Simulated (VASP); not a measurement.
LaCuSb2:

```
CELL_PARAMETERS angstrom
4.39655 0.00000 0.00000
0.00000 4.39655 0.00000
0.00000 0.00000 10.37949
ATOMIC_POSITIONS crystal
La 0.00000 0.50000 0.75071
La 0.50000 0.00000 0.24929
Cu 0.50000 0.50000 0.50000
Cu 0.00000 0.00000 0.50000
Sb 0.50000 0.50000 0.00000
Sb 0.00000 0.00000 0.00000
Sb 0.00000 0.50000 0.35664
Sb 0.50000 0.00000 0.64336
```

The cell is a database's computed one.

| Item | Value |
| --- | --- |
| Program | VASP 6.6.1 |
| Task | relaxation of cell and atoms |
| Functional | LDA |
| Potentials or basis | VASP PAW LDA potentials, release 64 (La, Cu, Sb) |
| Cutoff | 600 eV |
| k mesh | 8 × 8 × 4 |
| Occupations | methfessel-paxton, width 0.1 eV |
| Spin | no spin polarisation |

At the start: pressure -4.7 GPa; volume 25.08 Å³/atom.

How do energy, volume and symmetry change on relaxing?

Over 12 steps the energy falls by 26.0 meV/atom and the volume is 23.47 Å³/atom (-6.4 %); space group P4/nmm (No. 129, to 0.05 Å).

Step by step:
```
step  energy change (eV)  largest force (eV/Å)  pressure (GPa)  volume (Å³)
   1              0.0000                0.2643           -4.67       200.63
   2             -0.0862                0.4947            4.27       180.14
   3             -0.1923                0.2549           -0.02       188.45
   4             -0.1922                0.2616            0.13       188.21
   5             -0.2006                0.1696            0.10       188.02
   6             -0.2059                0.0209            0.10       187.71
   7             -0.2072                0.0038           -0.17       188.19
   8             -0.2072                0.0086           -0.19       188.24
   9             -0.2079                0.0221            0.05       187.59
  10             -0.2079                0.0209            0.03       187.64
  11             -0.2079                0.0161            0.00       187.68
  12             -0.2080                0.0098           -0.02       187.72
```

Final structure:
```
CELL_PARAMETERS angstrom
4.30982 0.00000 0.00000
0.00000 4.30982 0.00000
0.00000 0.00000 10.10645
ATOMIC_POSITIONS crystal
La 0.00000 0.50000 0.74698
La 0.50000 0.00000 0.25302
Cu 0.50000 0.50000 0.50000
Cu 0.00000 0.00000 0.50000
Sb 0.50000 0.50000 0.00000
Sb 0.00000 0.00000 0.00000
Sb 0.00000 0.50000 0.35319
Sb 0.50000 0.00000 0.64681
```

The LDA cell relaxation behind this (8 atoms in its input) took 33 min of wall time on 2 MPI ranks of Intel Xeon Platinum 8488C (Sapphire Rapids). Command: `mpirun -np 2 vasp_std > vasp.out`. The host was shared with other jobs.
